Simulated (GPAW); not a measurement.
Runs of GPAW 26.7.0 on CuI (Marshite). It takes space group F-43m (No. 216, cubic). Conventional cell: a = 6.063 Å, b = 6.063 Å, c = 6.063 Å, α = 90.00°, β = 90.00°, γ = 90.00°. I (site symmetry -43m) has 4 Cu at 2.63 Å as nearest neighbours. Cu (site symmetry -43m) has 4 I at 2.63 Å as nearest neighbours. 

```tsv
task	level	potentials or basis	k mesh	cutoff (eV)	band path	band points	hybrids on these orbitals	oneshot functional	data set	gap on the mesh (eV)	pressure (GPa)	V0 of scaled cells (Å³/atom)	B0 (GPa)
band structure	LDA	PAW data sets generated in the run's folder for this functional, pw	6 × 6 × 6	600	GXWKGLUWLK,UX	100	-	-	-	0.96	(a)	-	-
one-shot levels of the hybrid HSE06	LDA	the program's PAW data sets (release 1.2.1) made for this functional, pw	5 × 5 × 5	500	-	-	["HSE06", "HSE03", "PBE0"]	HSE06	-	0.95	-4.1	-	-
band structure	PBE	PAW data sets generated in the run's folder for this functional, pw	6 × 6 × 6	600	GXWKGLUWLK,UX	80	-	-	-	(b)	0.9	-	-
equation of state	PBE	JTH PAW 2.0, PBE, pw	6 × 6 × 6	600	-	-	-	-	Cu jth, I jth	-	-	28.42	39
equation of state	BP86	PAW data sets generated in the run's folder for this functional, pw	6 × 6 × 6	600	-	-	-	-	-	-	-	(c)	38
equation of state	PBEsol	PAW data sets generated in the run's folder for this functional, pw	6 × 6 × 6	600	-	-	-	-	-	-	-	26.69	(d)
```

Alike in all rows: no spin polarisation; cell as given; smearing fermi-dirac 0.05 eV.

**Question.** Fill in the values left out.

**Answer.** (a) -3.9; (b) 1.14; (c) 28.66; (d) 48.

Caveats: with these Cu and Au data sets, volumes or pressures lay over 1.5 % or 2 GPa off other programs in two to four cells of ten (some runs); spin-orbit coupling is left out, which moves the levels of the heavy elements (some runs); the run has no spin polarisation (some runs); the cutoff is short for stress and forces, so pressures can be off by a GPa or more (some runs); energy and the plain gap are those of the semilocal run (some runs); the hybrids' values are one shot on its orbitals and mesh (some runs); the program truncates these outside data sets (some runs).

A k mesh can miss the band edges, and the runs leave out spin-orbit coupling on I.

Time and hardware: 6 timed runs behind this (inputs of 2 atoms) took 41 s to 8.9 min of wall time each (median 62 s), on one thread of Arm Neoverse V2. Of these: PBE band structure, 41 s; LDA band structure, 49 s; BP86 equation of state, 62 s; PBEsol equation of state, 62 s; PBE equation of state, 69 s. This isn't a like-for-like benchmark. The hosts were shared with other jobs, which can slow a run.
